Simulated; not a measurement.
Input and command of a calculation (plane waves; scalar-relativistic PAW potentials unless the input names others):

```yaml
crystal:
  lattice:
    - [3.2318822159, 0.0, 0.0]
    - [0.0, 3.2318822159, 0.0]
    - [0.0, 0.0, 2.988856486]
  atoms:
    - { symbol: Ta, position: [0.5, 0.5, 0.5] }
    - { symbol: Ru, position: [0.0, 0.0, 0.0] }
basis:
  ecutwfc: 420
kpoints:
  mp_grid: { grid: [11, 11, 11] }
hamiltonian:
  xc: pbesol
  hubbard: { sites: [{ species: Ru, l: d, u_eff: 20.0 }] }
scf:
  occupations: { method: gaussian, width: 0.1 }
  max_iter: 60
output:
  forces: true
  eigenvalues: true
  stress: true
```

```bash
dft run input.yaml --threads 2 --pin off --max-ram 6144MiB --backend cpu --events-out ev --progress --plain --runs-dir out
```

Abridged log:
```
Ta: projections on atomic orbitals take those of the free atom [Kr 4d10 4f14] 5s2 5p6 5d3 6s2, of charge +0.00 (hamiltonian.pseudopotentials.projection_atoms); the dataset's partial waves leave at most 6.0e-5 of an orbital's norm unspanned inside its sphere
Ru: projections on atomic orbitals take those of the free atom [Ar 3d10] 4s2 4p6 4d7 5s1, of charge +0.00 (hamiltonian.pseudopotentials.projection_atoms); the dataset's partial waves leave at most 8.1e-6 of an orbital's norm unspanned inside its sphere
Pseudopotentials: kind: paw
Pseudopotential: Ta, paw, valence charge 13, recommended cutoff 420 eV (normal)
Pseudopotential: Ru, paw, valence charge 16, recommended cutoff 420 eV (normal)
Functional definition: PBEsol
Crystal: 2 atoms, lattice volume = 31.219 Å³
Basis set: ecut = 420 eV, 609 PW (Γ), exchange–correlation on 48×48×40 points (8 copies of the dense FFT grid, shifted against one another)
Bands: 19, of which v1, the nominal top of the filled ones, is band 15 counted from 1 (14 counted from 0)
Symmetry: 16 space group operations
Space group: P4/mmm (ITA 123), of the structure as read, at distance tolerance 3.1e-5 Å
k-points: 126 of 1331
Initial density: superposition of atomic densities (chi_scale 0.1, normalization cell, long waves kept (reshape's long-wave potential 0.00 eV rms))
Initial wavefunctions: pseudopotential atomic-orbital guess
Functional: x = pbesol(κ = 0.804, μ = 0.12345679), c = pbesol(β = 0.046)
SCF iter   1: F=—  HF=-15605.702460 eV  |F-HF|=—  |Δ(HF+E_count)|=         —  Δρ=6.47e-2  dr2=1.12e0  ethr=3.10e-3  ⟨swp⟩=5.1  Hψ=9662  notcnv=0
SCF iter   2: F=—  HF=-15606.501015 eV  |F-HF|=—  |Δ(HF+E_count)|=   7.99e-1  Δρ=4.80e-2  dr2=1.37e0  ethr=3.10e-3  ⟨swp⟩=2.6  Hψ=4620  notcnv=0  defer=24
SCF iter   3: F=—  HF=-15607.080732 eV  |F-HF|=—  |Δ(HF+E_count)|=   5.80e-1  Δρ=6.04e-2  dr2=1.98e0  ethr=3.10e-3  ⟨swp⟩=3.5  Hψ=5343  notcnv=0  defer=26
SCF iter   4: F=—  HF=-15606.866945 eV  |F-HF|=—  |Δ(HF+E_count)|=   2.14e-1  Δρ=9.34e-3  dr2=7.51e-3  ethr=3.10e-3  ⟨swp⟩=2.1  Hψ=3860  notcnv=0  defer=23
SCF iter   5: F=—  HF=-15606.960628 eV  |F-HF|=—  |Δ(HF+E_count)|=   9.37e-2  Δρ=1.61e-2  dr2=9.58e-2  ethr=2.59e-5  ⟨swp⟩=2.1  Hψ=5133  notcnv=0  defer=17
SCF iter   6: F=—  HF=-15606.990240 eV  |F-HF|=—  |Δ(HF+E_count)|=   2.96e-2  Δρ=1.74e-2  dr2=9.73e-2  ethr=2.59e-5  ⟨swp⟩=1.7  Hψ=2894  notcnv=0  defer=17
SCF iter   7: F=—  HF=-15606.957964 eV  |F-HF|=—  |Δ(HF+E_count)|=   3.23e-2  Δρ=1.76e-2  dr2=1.50e-1  ethr=2.59e-5  ⟨swp⟩=2.2  Hψ=4067  notcnv=0  defer=16
SCF iter   8: F=—  HF=-15607.033318 eV  |F-HF|=—  |Δ(HF+E_count)|=   7.54e-2  Δρ=2.53e-2  dr2=3.08e-1  ethr=2.59e-5  ⟨swp⟩=2.0  Hψ=5218  notcnv=0  defer=19
   ...
SCF iter  33: F=—  HF=-15606.758833 eV  |F-HF|=—  |Δ(HF+E_count)|=   4.60e-1  Δρ=2.06e-2  dr2=2.46e-1  ethr=3.45e-6  ⟨swp⟩=3.5  Hψ=16771  notcnv=0
Mixer restart at iter 33: flushing history
iteration 33: the SCF's residuals had fallen too slowly under its mixing. It goes on by minimising its free energy, and can end on another state than longer mixing would; under `scf.algorithm: density_mixing` no SCF does so, but by `scf.convergence.dm_fallback`
SCF iter  34: F=—  HF=-15606.793309 eV  |F-HF|=—  |Δ(HF+E_count)|=   3.45e-2  Δρ=1.27e-2  dr2=5.89e-2  ethr=3.45e-6  ⟨swp⟩=3.4  Hψ=20623  notcnv=0
SCF iter  35: F=—  HF=-15610.871224 eV  |F-HF|=—  |Δ(HF+E_count)|=    4.08e0  Δρ=1.38e-2  dr2=4.05e-2  ethr=3.45e-6  ⟨swp⟩=4.8  Hψ=21066  notcnv=0
SCF iter  36: F=—  HF=-15610.862451 eV  |F-HF|=—  |Δ(HF+E_count)|=   8.77e-3  Δρ=7.34e-4  dr2=1.34e-4  ethr=3.45e-6  ⟨swp⟩=3.8  Hψ=16464  notcnv=0
SCF iter  37: F=—  HF=-15610.862432 eV  |F-HF|=—  |Δ(HF+E_count)|=   1.87e-5  Δρ=9.29e-5  dr2=2.28e-6  ethr=4.61e-7  ⟨swp⟩=2.2  Hψ=11704  notcnv=0
SCF iter  38: F=—  HF=-15610.862431 eV  |F-HF|=—  |Δ(HF+E_count)|=   9.29e-7  Δρ=1.66e-5  dr2=7.01e-8  ethr=3.45e-10  ⟨swp⟩=4.2  Hψ=10619  notcnv=0
SCF iter  39: F=-15610.862431 eV  HF=-15610.862431 eV  |F-HF|=2.52e-9  |Δ(HF+E_count)|=   2.40e-8  Δρ=2.77e-6  dr2=2.93e-9  ethr=2.42e-10  ⟨swp⟩=3.0  Hψ=9476  notcnv=0
SCF iter  40: F=-15610.862431 eV  HF=-15610.862431 eV  |F-HF|=2.52e-9  |Δ(HF+E_count)|=  5.46e-12  Δρ=2.77e-6  dr2=2.93e-9  ethr=1.01e-11  ⟨swp⟩=2.5  Hψ=9060  notcnv=0
SCF 1 converged in 40 iterations: F = -15610.862431 eV  dr2 = 2.93e-9
SCF converged after 40 iterations
Free energy (F): -15610.862431 eV
Harris-Foulkes:  -15610.862431 eV  (|F-HF|=2.52e-9)
Internal energy: -15610.855533 eV  (E = F + TS)
E sigma→0 (E₀):  -15610.858982 eV
Entropy (-TS):   -0.006898 eV (-3.449 meV/atom)
Fermi energy:    20.753222 eV
--- Forces (eV/Å), atoms counted from 1 ---
  atom   1  Ta     0.00000000     0.00000000     0.00000000
  atom   2  Ru     0.00000000     0.00000000     0.00000000
--- Stress (GPa, compression-positive) ---
       42.604564       0.000000       0.000000
        0.000000      42.604564       0.000000
        0.000000       0.000000      31.988680
  P = ⅓ Tr σ = 39.0659 GPa (390.659 kbar)
Occupation matrices written to <dir>
```

**Question.** What should be changed?

**Answer.** The fault is an enormous or negative U (hamiltonian.hubbard: not typed → {"sites": [{"species": "Ru", "l": "d", "u_eff": 20.0}]}, the first being the value of the sound run). Setting it back cures it. The run converged all the same, with an energy at zero smearing 6.3 eV/atom above the reference's (the Hamiltonian itself differs), pressure 39.07 GPa, largest force 0.000 eV/Å, no gap on the mesh, so convergence alone doesn't show that an input is right. A reference run from the same start on usual settings converged with pressure -2.02 GPa, largest force 0.000 eV/Å, no gap on the mesh.

Time: 17 s on 2 threads of Intel(R) Xeon(R) Platinum 8488C (Sapphire Rapids), on a shared host, peak memory 0.55 GiB.